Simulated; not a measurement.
# BaZn: response to a displaced atom

BaZn is deformed so: atom 1 (Ba) moved by (0.200, 0.000, 0.000) Å. What stress and forces result, by LAPW, PAW and all-electron datasets made for the crystal?

Computed with an electronic-structure code (DFT r²SCAN, scalar-relativistic, unless a step's input says otherwise).

## 1. The structure to begin with

Symmetry: Pm-3m, No. 221, cubic system. Conventional cell: a = 4.079 Å, b = 4.079 Å, c = 4.079 Å, α = 90.00°, β = 90.00°, γ = 90.00°. Around Ba (site symmetry m-3m) lie 8 Zn at 3.53 Å. Zn (site symmetry m-3m) has 8 Ba at 3.53 Å as nearest neighbours.

Coordinates:

```cif
data_structure
_symmetry_space_group_name_H-M 'P 1'
_symmetry_Int_Tables_number 1
_cell_length_a 4.0785
_cell_length_b 4.0785
_cell_length_c 4.0785
_cell_angle_alpha 90.000
_cell_angle_beta 90.000
_cell_angle_gamma 90.000
_cell_volume 67.84
loop_
_atom_site_label
_atom_site_type_symbol
_atom_site_fract_x
_atom_site_fract_y
_atom_site_fract_z
_atom_site_occupancy
Ba1 Ba 0.00000 0.00000 0.00000 1
Zn1 Zn 0.50000 0.50000 0.50000 1
```

Atoms are numbered in the order of the input: Ba1, Zn2.

## 2. After the deformation

Space group Pm-3m before, P4mm after.

## 3. LAPW, all electrons

File input.yaml:

```yaml
crystal:
  lattice:
    - [4.07851334, 0.0, 0.0]
    - [0.0, 4.07851334, 0.0]
    - [0.0, 0.0, 4.07851334]
  atoms:
    - { symbol: Ba, position: [0.049037476, 0.0, 0.0] }
    - { symbol: Zn, position: [0.5, 0.5, 0.5] }
kpoints:
  mp_grid: { grid: [10, 10, 10] }
scf:
  occupations: { method: fermi_dirac, width: 0.03 }
hamiltonian:
  xc: r2scan
  pseudopotentials: { kind: all_electron, lapw: { basis_error: 0.00025 } }
output:
  forces: true
  stress: true
  eigenvalues: true
```

Command:

```console
dft run input.yaml --threads 1 --pin off --max-ram 2048MiB --backend cpu --events-out ev --progress --plain --runs-dir out
```

What it wrote, shortened:

```text
LAPW: plane waves up to 6.476 Å⁻¹, error target 2.5e-4 eV per atom; small_component_spin mean_spin; Zn in spheres of 1.746 Å, 20 of its electrons in bands, Dirac shells []; Ba in spheres of 1.675 Å, 28 of its electrons in bands, Dirac shells []
[...]
Pseudopotentials: kind: all_electron
Pseudopotential: Ba, LAPW, valence charge 28, Koelling and Harmon's equation, gaussian nucleus
Pseudopotential: Zn, LAPW, valence charge 20, Koelling and Harmon's equation, gaussian nucleus
Functional definition: r2SCAN
[...]
Crystal: 2 atoms, lattice volume = 67.843 Å³
Basis set: ecut = 159.78302419307084 eV, 305 PW (Γ), exchange–correlation at level 3
Bands: 29, of which v1, the nominal top of the filled ones, is band 24 counted from 1 (23 counted from 0)
Symmetry: 8 space group operations
Space group: P4mm (ITA 99), of the structure as read, at distance tolerance 4.1e-5 Å
k-points: 126 of 1000 (time reversal used)
[...]
SCF iter   1: F=—  HF=-270281.997971 eV  |F-HF|=—  |Δ(HF+E_count)|=         —  Δρ=5.28e-3  dr2=2.40e-2  dr2_τ=4.10e-2  ethr=4.97e-5  ⟨swp⟩=3.3  Hψ=24934  notcnv=0
[...]
the basis was enlarged: its passes take 3.4 MiB over the memory plan, 1 of 1 planned eigensolver slots
[...]
SCF iter  10: F=-270282.083496 eV  HF=-270282.083496 eV  |F-HF|=1.26e-8  |Δ(HF+E_count)|=   3.11e-8  Δρ=5.62e-6  dr2=4.58e-8  dr2_τ=2.30e-9  ethr=2.35e-10  ⟨swp⟩=2.1  Hψ=11873  notcnv=0
[...]
SCF converged after 10 iterations
Free energy (F): -270282.083496 eV
[...]
E sigma→0 (E₀):  -270282.080898 eV
Entropy (-TS):   -0.005196 eV (-2.598 meV/atom)
Fermi energy:    10.137575 eV
[...]
--- Forces (eV/Å), atoms counted from 1 ---
  atom   1  Ba    -0.32459245     0.00000000     0.00000000
  atom   2  Zn     0.32456679    -0.00000000     0.00000000
[...]
--- Stress (GPa, compression-positive) ---
        0.134484       0.000000       0.000000
        0.000000       0.299472       0.000000
        0.000000       0.000000       0.299472
  P = ⅓ Tr σ = 0.2445 GPa (2.445 kbar)
--- Band table (eV; the first three rows and the last of 126) ---
[...]
```

Run time: 58 s. Hardware: 1 thread of Arm Neoverse V2, shared host; peak memory 0.55 GiB.

In short: pressure 0.24 GPa; no gap; largest force 0.325 eV/Å.

## 4. PAW on the default files

Changes to input.yaml since step 3:

```diff
@@ -14,3 +14,3 @@
   xc: r2scan
-  pseudopotentials: { kind: all_electron, lapw: { basis_error: 0.00025 } }
+  pseudopotentials: { kind: paw }
 output:
@@ -19 +19,6 @@
   eigenvalues: true
+  efg: { contact_densities: true }
+  write_density: true
+  write_potential: true
+  elf: true
+  volumetric_format: npy
```

Command:

```console
dft run input.yaml --threads 1 --pin off --max-ram 2048MiB --backend cpu --events-out ev --progress --plain --runs-dir out
```

What it wrote:

```text
Ba: output.efg is read without spin–orbit coupling, which moves field gradients at and beside such atoms by some per cent and up to a factor of two; PAW files take it under magnetization.noncollinear and magnetization.spin_orbit
Engine: dft
Pseudopotentials: kind: paw
Pseudopotential: Ba, paw, valence charge 10, recommended cutoff 500 eV (meta_gga)
Pseudopotential: Zn, paw, valence charge 12, recommended cutoff 500 eV (meta_gga)
[... 1 set-up line as earlier in the session ...]
  parameter k0 = 0.174
  parameter k1 = 0.065
  parameter a1 = 4.9479
  exchange = r2scan_x(k0 = k0, k1 = k1, a1 = a1)
  correlation = r2scan_c
Crystal: 2 atoms, lattice volume = 67.843 Å³
Basis set: ecut = 500 eV, 1743 PW (Γ), exchange–correlation on 120×120×120 points (64 copies of the dense FFT grid, shifted against one another)
Bands: 15, of which v1, the nominal top of the filled ones, is band 11 counted from 1 (10 counted from 0)
[... 2 set-up lines as earlier in the session ...]
k-points: 126 of 1000 (time reversal used)
Non-local potential: Ba, projectors of the file, l = 0: 3, l = 1: 2, l = 2: 2, l = 3: 2
Non-local potential: Zn, projectors of the file, l = 0: 2, l = 1: 2, l = 2: 3, l = 3: 1
PAW form: soft (Blöchl's): semilocal exchange-correlation on the pseudo side does not see the compensation charge
PAW frozen core: Ba, regenerated for the run's functional (the file was generated under x = pbe(κ = 0.804, μ = 0.2195149727645171), c = pbe(β = 0.06672455060314922))
PAW frozen core: Zn, regenerated for the run's functional (the file was generated under x = pbe(κ = 0.804, μ = 0.2195149727645171), c = pbe(β = 0.06672455060314922))
PAW one-centre angular grid: Ba, 302 points (default); XC on 160 Gauss nodes
PAW one-centre angular grid: Zn, 590 points (default); XC on 261 of its mesh's 2673 points in the sphere
Initial density: superposition of atomic densities (neutral atoms: chi_scale 0, normalization atom), corrected by the library's trained network
Initial wavefunctions: pseudopotential atomic-orbital guess
Functional: x = r2scan, c = r2scan; τ floored in thin density (d = 2e-4 eV/Å³)
SCF iter   1: F=—  HF=-9290.367551 eV  |F-HF|=—  |Δ(HF+E_count)|=         —  Δρ=1.12e-2  dr2=6.43e-2  dr2_τ=1.92e-3  ethr=1.77e-3  ⟨swp⟩=8.1  Hψ=13417  notcnv=0
preconditioner: auto → Kerker (q_TF=auto, 2.261 Å⁻¹)  [metal: Δε(μ)=0.038 eV  Ē_g=10.845 eV  σ=0.030 eV  W_gap=0.28  n_scr=18 (ndim 8)  ℏωp=20.2 eV  f_vac=0.000  D(μ)=1.71/eV (n_scr^D=6)]
SCF iter   2: F=—  HF=-9290.421976 eV  |F-HF|=—  |Δ(HF+E_count)|=   5.44e-2  Δρ=2.90e-3  dr2=8.80e-3  dr2_τ=3.13e-4  ethr=2.92e-4  ⟨swp⟩=2.9  Hψ=4479  notcnv=0
SCF iter   3: F=—  HF=-9290.417919 eV  |F-HF|=—  |Δ(HF+E_count)|=   4.06e-3  Δρ=2.13e-3  dr2=7.16e-3  dr2_τ=8.16e-5  ethr=4.00e-5  ⟨swp⟩=2.0  Hψ=3276  notcnv=0
SCF iter   4: F=—  HF=-9290.416346 eV  |F-HF|=—  |Δ(HF+E_count)|=   1.57e-3  Δρ=7.27e-4  dr2=1.14e-3  dr2_τ=1.11e-5  ethr=3.25e-5  ⟨swp⟩=3.9  Hψ=3778  notcnv=0
SCF iter   5: F=—  HF=-9290.416182 eV  |F-HF|=—  |Δ(HF+E_count)|=   1.64e-4  Δρ=2.11e-4  dr2=5.73e-5  dr2_τ=1.92e-7  ethr=5.18e-6  ⟨swp⟩=2.8  Hψ=4395  notcnv=0
SCF iter   6: F=—  HF=-9290.416184 eV  |F-HF|=—  |Δ(HF+E_count)|=   1.75e-6  Δρ=5.52e-5  dr2=1.29e-6  dr2_τ=2.56e-8  ethr=2.60e-7  ⟨swp⟩=2.0  Hψ=3363  notcnv=0
SCF iter   7: F=-9290.416185 eV  HF=-9290.416185 eV  |F-HF|=5.71e-8  |Δ(HF+E_count)|=   8.07e-7  Δρ=9.02e-6  dr2=5.43e-8  dr2_τ=4.93e-9  ethr=4.55e-10  ⟨swp⟩=8.2  Hψ=16178  notcnv=0
SCF 1 converged in 7 iterations: F = -9290.416185 eV  dr2 = 5.43e-8
SCF converged after 7 iterations
Free energy (F): -9290.416185 eV
Harris-Foulkes:  -9290.416185 eV  (|F-HF|=5.71e-8)
Internal energy: -9290.410985 eV  (E = F + TS)
E sigma→0 (E₀):  -9290.413585 eV
Entropy (-TS):   -0.005200 eV (-2.600 meV/atom)
Fermi energy:    7.794040 eV
--- Per-component energies (eV) ---
  E_band       = -51.969736
  E_kinetic    = 297.806036
  E_local      = -2249.634077  (includes V_loc(G=0)·N_el)
  E_nonlocal   = 669.278356
  E_hartree    = 929.287388
  E_xc         = -279.934992
  E_vxc        = -200.080203  (∫ρ·V_xc dr)
  E_paw        = -7097.338951  (= ΣΔE_a)
  E_vpaw       = -438.457888  (= ΣTr[D̂ρ^β])
  E_aug_tail   = -0.000049  (compensation charges beyond the density's cutoff)
  E_vtau       = 10.543467  (kinetic-family band-sum trace: ∫τ·v_τ [+ j·A + Jᵃ·Aᵃ] dr)
  E_ewald      = -1559.762493
  E_core_change = -0.112203  (= ΣΔE_core)
  E_smearing   = -0.005200  (= −TS)
  E_closure    = -0.000000  (closes the sum)
  Σ components = -9290.416185   (vs F -9290.416185, Δ=0.00e0)
--- Forces (eV/Å), atoms counted from 1 ---
  atom   1  Ba    -0.32450173    -0.00000000     0.00000000
  atom   2  Zn     0.32450309     0.00000000     0.00000000
  max |Σ_I F_I| component: 1.36e-6 eV/Å
--- Stress (GPa, compression-positive) ---
        0.130642       0.000000       0.000000
        0.000000       0.295650       0.000000
        0.000000       0.000000       0.295650
  P = ⅓ Tr σ = 0.2406 GPa (2.406 kbar)
--- PAW observables at the nuclei: V_zz in 10²¹ V/m², potentials from the cell's mean, atoms counted from 1 ---
  atom   1  Ba V_zz =    +0.128038   η = 0.0000   by run symmetry: allowed
            electrostatic potential = -9621.012067 V   contact ρ = 2064297.174736 e/Å³
  atom   2  Zn V_zz =    -0.029523   η = 0.0000   by run symmetry: allowed
            electrostatic potential = -3943.997746 V   contact ρ = 166484.640939 e/Å³
--- Band table (eV; the first three rows and the last of 126) ---
  k-point 0: bands = ["-21.4494", "-6.0366", "-6.0346", "-6.0346", "0.5372", "0.5453", "0.6111", "0.6179", "0.6179", "2.2569", "8.5229", "8.5926", "11.5707", "11.5707", "11.7353"]
  k-point 1: bands = ["-21.4450", "-6.1022", "-6.0307", "-6.0290", "0.5428", "0.5503", "0.6107", "0.6178", "0.6188", "2.3896", "8.5417", "8.6073", "11.2300", "11.2644", "11.3893"]
  k-point 2: bands = ["-21.4334", "-6.2721", "-6.0159", "-6.0143", "0.5477", "0.5728", "0.6107", "0.6176", "0.6205", "2.7615", "8.2167", "8.7405", "10.6257", "10.7481", "11.1756"]
  k-point 125: bands = ["-21.3165", "-6.4529", "-6.4529", "-6.4510", "0.6135", "0.6168", "0.6168", "0.6755", "0.6789", "5.6777", "6.5559", "6.5559", "6.7069", "13.8591", "13.8591"]
```

Run time: 36 s. Hardware: 1 thread of Arm Neoverse V2, shared host; peak memory 0.61 GiB.

Result: pressure 0.24 GPa; no gap; largest force 0.325 eV/Å; Vzz Ba1 0.13 (η = 0.00), Zn2 -0.03 (η = 0.00) (10²¹ V/m²).

Density in a lattice plane of the grid's cell (edges 4.08 and 4.08 Å, at 0.000 of the third edge), which holds Ba.

Ten even steps from '0' (0.04 e/Å³) to '9' (1.36 e/Å³):
```
323589852100000000247997
767899742100000000136899
999997531000000000124689
888764310000000000012457
455432100000000000001234
222111000000000000000011
000000000000000000000000
000000000000000000000000
000000000000000000000000
000000000000000000000000
000000000000000000000000
000000000000000000000000
000000000000000000000000
222111000000000000000011
455432100000000000001234
888764310000000000012457
999997531000000000124689
767899742100000000136899
323589852100000000247997
212479852100000000247985
```
Columns run along the first of these edges and rows up along the second, over one cell in 24 and 20 even steps from the bottom left corner. Atoms in the plane (fractional): Ba at (0.05, 0.00).

ELF in the same plane.

Ten even steps from '0' (0.01) to '9' (0.87):
```
000259998410000013799973
323589997310000002689996
888999985210000001479999
999999853100011001257999
999987531001121100125789
777653210112232211012356
333211101123343321100112
000000011234444432110000
000000112344454443210000
000000123344555443211000
000000112344454443210000
000000011234444432110000
333211101123343321100112
777653210112232211012356
999987531001121100125789
999999853100011001257999
888999985210000001479999
323589997310000002689996
000259998410000013799973
000148998520000014799961
```
Columns run along the first of these edges and rows up along the second, over one cell in 24 and 20 even steps from the bottom left corner. Atoms in the plane (fractional): Ba at (0.05, 0.00).

Both are smooth fields of the valence electrons: close to the nuclei they are not physical.

Maxima of ELF outside the ion cores: 0.49 beside Zn, off the lines to its neighbours, 1.7 Å from Zn.

## 5. All-electron PAW on datasets made for the crystal

Changes to input.yaml since step 4:

```diff
@@ -14,3 +14,3 @@
   xc: r2scan
-  pseudopotentials: { kind: paw }
+  pseudopotentials: { kind: all_electron, datasets: crystal }
 output:
@@ -20,5 +20 @@
   efg: { contact_densities: true }
-  write_density: true
-  write_potential: true
-  elf: true
-  volumetric_format: npy
```

Command:

```console
dft run input.yaml --threads 1 --pin off --max-ram 2048MiB --backend cpu --events-out ev --progress --plain --runs-dir out
```

What it wrote, shortened:

```text
[...]
band count auto-derived: 18 (N_el = 22.0; filled up to band 11; 15 by the electrons, moments and atoms)
Ba: output.efg is read without spin–orbit coupling, which moves field gradients at and beside such atoms by some per cent and up to a factor of two; PAW files take it under magnetization.noncollinear and magnetization.spin_orbit
[...]
[... 1 set-up line as earlier in the session ...]
Pseudopotential: Ba, paw, valence charge 10, recommended cutoff 240 eV (normal), Koelling and Harmon's equation, gaussian nucleus
Pseudopotential: Zn, paw, valence charge 12, recommended cutoff 240 eV (normal), Koelling and Harmon's equation, gaussian nucleus
[... 1 set-up line as earlier in the session ...]
[...]
Crystal: 2 atoms, lattice volume = 67.843 Å³
Basis set: ecut = 240 eV, 587 PW (Γ), exchange–correlation on 90×90×90 points (27 copies of the dense FFT grid, shifted against one another)
[...]
--- Forces (eV/Å), atoms counted from 1 ---
  atom   1  Ba    -0.32473732     0.00000000     0.00000000
  atom   2  Zn     0.32473962     0.00000000     0.00000000
[...]
--- Stress (GPa, compression-positive) ---
        0.134951       0.000000       0.000000
        0.000000       0.300097       0.000000
        0.000000       0.000000       0.300097
  P = ⅓ Tr σ = 0.2450 GPa (2.450 kbar)
--- PAW observables at the nuclei: V_zz in 10²¹ V/m², potentials from the cell's mean, atoms counted from 1 ---
  atom   1  Ba V_zz =    +0.120401   η = 0.0000   by run symmetry: allowed
            electrostatic potential = -9621.517230 V   contact ρ = 2061525.443866 e/Å³
  atom   2  Zn V_zz =    -0.029528   η = 0.0000   by run symmetry: allowed
            electrostatic potential = -3943.905952 V   contact ρ = 166454.709794 e/Å³
--- Band table (eV; the first three rows and the last of 126) ---
  k-point 0: bands = ["-19.1022", "-3.6894", "-3.6873", "-3.6873", "2.8952", "2.9031", "2.9691", "2.9758", "2.9758", "4.6014", "10.8665", "10.9361", "13.9148", "13.9148", "14.0794", "15.4537"]
[...]
```

It took 69 s on 1 thread of Arm Neoverse V2, shared host; peak memory 0.99 GiB.

In short: pressure 0.25 GPa; no gap; largest force 0.325 eV/Å; Vzz Ba1 0.12 (η = 0.00), Zn2 -0.03 (η = 0.00) (10²¹ V/m²).

## 6. Side by side

Stress (GPa, compression positive):

```tsv
method	xx	yy	zz	yz	xz	xy
LAPW	0.13	0.30	0.30	0.00	0.00	0.00
PAW	0.13	0.30	0.30	0.00	0.00	0.00
crystal datasets	0.13	0.30	0.30	0.00	0.00	0.00
```

Forces (eV/Å):

```tsv
atom	LAPW x	LAPW y	LAPW z	PAW x	PAW y	PAW z	crystal datasets x	crystal datasets y	crystal datasets z
Ba1	-0.325	0.000	0.000	-0.325	0.000	0.000	-0.325	0.000	0.000
Zn2	0.325	0.000	0.000	0.325	0.000	0.000	0.325	0.000	0.000
```

| method | pressure (GPa) | largest force (eV/Å) | Vzz Ba1 (10²¹ V/m²) | Vzz Zn2 (10²¹ V/m²) | SCF cycles, all passes | time |
| --- | --- | --- | --- | --- | --- | --- |
| LAPW | 0.24 | 0.325 | – | – | 10 | 58 s |
| PAW | 0.24 | 0.325 | 0.13 | -0.03 | 7 | 36 s |
| crystal datasets | 0.25 | 0.325 | 0.12 | -0.03 | 14 | 69 s |

## 7. Results

```
                                 quantity                                           value
                                 pressure  LAPW 0.24, PAW 0.24, crystal datasets 0.25 GPa
largest shear or deviatoric stress (LAPW)                                        0.11 GPa
              force on Ba1 along the move                                     -0.325 eV/Å
```

**Reading.** Ba1 feels a force against its move, a stiffness of 1.62 eV/Å² with all periodic images moving together. No run of the undeformed cell stands beside it, so the pressure holds what the given cell had before the change. PAW: stress within 0.01 GPa of LAPW, forces within 1 meV/Å. Crystal datasets: stress within 0.01 GPa of LAPW, forces within 1 meV/Å. Spin-orbit coupling is left out, though the cell holds Ba; in elements this heavy it can shift bands and gaps by tenths of an eV.
